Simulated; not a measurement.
Runs of the program on MgB2. The structure is hexagonal, space group P6/mmm (No. 191). The conventional cell has a = 3.085 Å, b = 3.085 Å, c = 3.523 Å, α = 90.00°, β = 90.00°, γ = 120.00°. Mg (site symmetry 6/mmm) has 12 B at 2.51 Å as nearest neighbours. Around B (site symmetry -6m2) lie 3 B at 1.78 Å.

```csv
task,level,potentials or basis,k mesh,cutoff (eV),smearing,basis error allowed,mesh quality,gap on the mesh (eV),pressure (GPa),V0 of scaled cells (Å³/atom),B0 (GPa)
density of states,PBE,all-electron PAW datasets made for the crystal,10 × 10 × 8,320,fermi-dirac 0.05 eV,-,not flagged,none,-1.0,-,-
single point,PBEsol,"all-electron LAPW, scalar-relativistic",10 × 10 × 8,297,fermi-dirac 0.05 eV,0.001 eV/atom,not flagged,none,-3.1,-,-
phonons,PBEsol,"all-electron LAPW, scalar-relativistic",10 × 10 × 8,284,fermi-dirac 0.05 eV,0.002 eV/atom,not flagged,none,-,-,-
band structure,r2SCAN,"all-electron LAPW, scalar-relativistic",10 × 10 × 8,269,fermi-dirac 0.05 eV,0.002 eV/atom,not flagged,-,(a),-,-
equation of state,PBEsol,"all-electron LAPW, scalar-relativistic",10 × 10 × 8,-,fermi-dirac 0.05 eV,0.002 eV/atom,not flagged,-,-,9.48,156
density of states,PBEsol,all-electron PAW datasets made for the crystal,10 × 10 × 8,320,fermi-dirac 0.05 eV,-,not flagged,none,-3.1,-,-
band structure,PBEsol,"all-electron LAPW, non-relativistic",10 × 10 × 8,269,fermi-dirac 0.05 eV,0.002 eV/atom,not flagged,-,-3.0,-,-
equation of state,r2SCAN,"all-electron LAPW, scalar-relativistic",10 × 10 × 8,-,fermi-dirac 0.05 eV,0.002 eV/atom,not flagged,-,-,(c),(d)
single point,PBE,"all-electron LAPW, scalar-relativistic",10 × 10 × 8,297,fermi-dirac 0.05 eV,0.001 eV/atom,not flagged,none,-1.0,-,-
single point,PBE,"all-electron LAPW, scalar-relativistic",6 × 6 × 5,269,fermi-dirac 0.03 eV,0.002 eV/atom,coarse,none,(b),-,-
equation of state,PBE,"all-electron LAPW, scalar-relativistic",10 × 10 × 8,-,fermi-dirac 0.05 eV,0.001 eV/atom,not flagged,-,-,9.62,152
equation of state,LDA,"all-electron LAPW, scalar-relativistic",10 × 10 × 8,-,fermi-dirac 0.05 eV,0.002 eV/atom,not flagged,-,-,9.21,164
```

Alike in all rows: no spin polarisation; cell as given.

Fill in the values left out.

(a) -2.1; (b) -0.9; (c) 9.54; (d) 157.

Caveats: some runs use coarse meshes; the cell was scaled at fixed shape and fractional positions, which overstates the stiffness of a crystal with free parameters, most of all of layers and chains (some runs); the program warned that the printed levels may be off, so bands, gaps and densities of states are rough (some runs); a metal's response needs a denser mesh (some runs); the k mesh is thin for a metal, which can move the energy by tens of meV per atom (some runs).

A k mesh can miss the band edges.

A gap of «none» marks a metal or a gap under the smearing width.

Not every run made on this cell is shown here.

Cost: 12 timed runs behind this took 1.1 s to 1.8 min of wall time each (median 4.5 s), on 2 threads of various AMD EPYC, Arm Neoverse and Intel Xeon processors. For example: PBEsol band structure (3 atoms), 1.9 s; PBEsol single point (3 atoms), 4.1 s; r2SCAN band structure (3 atoms), 4.8 s; PBE equation of state (3 atoms), 25 s; LDA equation of state (3 atoms), 42 s; PBEsol phonon run, 1.8 min. Launch command of the longest: `dft run input.yaml --threads 2 --pin off --max-ram 8192MiB --backend cpu --events-out ev --progress --plain --runs-dir out`. This isn't a like-for-like benchmark. The hosts were shared, so the times are rough. The program was a development build.
